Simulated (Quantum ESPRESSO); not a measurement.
Crystal: ZnO.

```xyz
4
Lattice="3.2880 0.0000 0.0000 -1.6440 2.8475 0.0000 0.0000 0.0000 7.1304" Properties=species:S:1:pos:R:3 pbc="T T T"
Zn    0.0000    0.0000    1.7826
Zn    0.0000    0.0000    5.3478
O     1.6440    0.9492    5.3478
O     0.0000    1.8983    1.7826
```

Measurements of this composition are mostly on another form, of space group No. 186.

- Program: Quantum ESPRESSO 7.5
- Task: single point
- Functional: PBE
- Potentials or basis: SSSP 1.3 efficiency PBE
- Cutoff: 748 eV
- Density cutoff: 5987 eV
- k mesh: 9 × 9 × 4
- Occupations: fermi-dirac, width 0.05 eV
- Spin: no spin polarisation

On this cell: pressure -0.6 GPa; largest force under 0.003 eV/Å; band gap on the k mesh 0.85 eV, direct.

The same run follows on a disturbed copy (atoms moved at random, drawn with an rms of 0.05 Å):

```xyz
4
Lattice="3.2880 0.0000 0.0000 -1.6440 2.8475 0.0000 0.0000 0.0000 7.1304" Properties=species:S:1:pos:R:3 pbc="T T T"
Zn   -0.0455   -0.0452    1.7773
Zn    0.0093    0.0126    5.3393
O     1.6294    0.9299    5.3552
O     0.0521    1.9006    1.8233
```

Q: What does the disturbed cell give?

A: The energy moves by +23.9 meV/atom; pressure 0.1 GPa; largest force 1.711 eV/Å; band gap on the k mesh 0.73 eV, direct.

Forces in eV/Å, atoms in the order of the input:
```
Zn   1.495  0.815  0.065
Zn  -0.332 -0.360  0.005
O    0.337  0.365  0.001
O   -1.501 -0.820 -0.072
```

Stress tensor (GPa, compression positive):
```
 2.84  4.07 -0.15
 4.07 -2.45 -0.07
-0.15 -0.07  0.04
```

Caveats: an odd mesh through Γ misses points on the zone boundary, where band edges often lie.

Timing: of two timed runs behind this (PBE single point; inputs of 4 atoms), the shorter needed 37 s of wall time and the longer 2.3 min, on one thread of Intel Xeon 6975P-C (Granite Rapids). Launch command: `OMP_NUM_THREADS=1 pw.x -in pw.in > pw.out`. The hosts were shared with other jobs, which can slow a run.
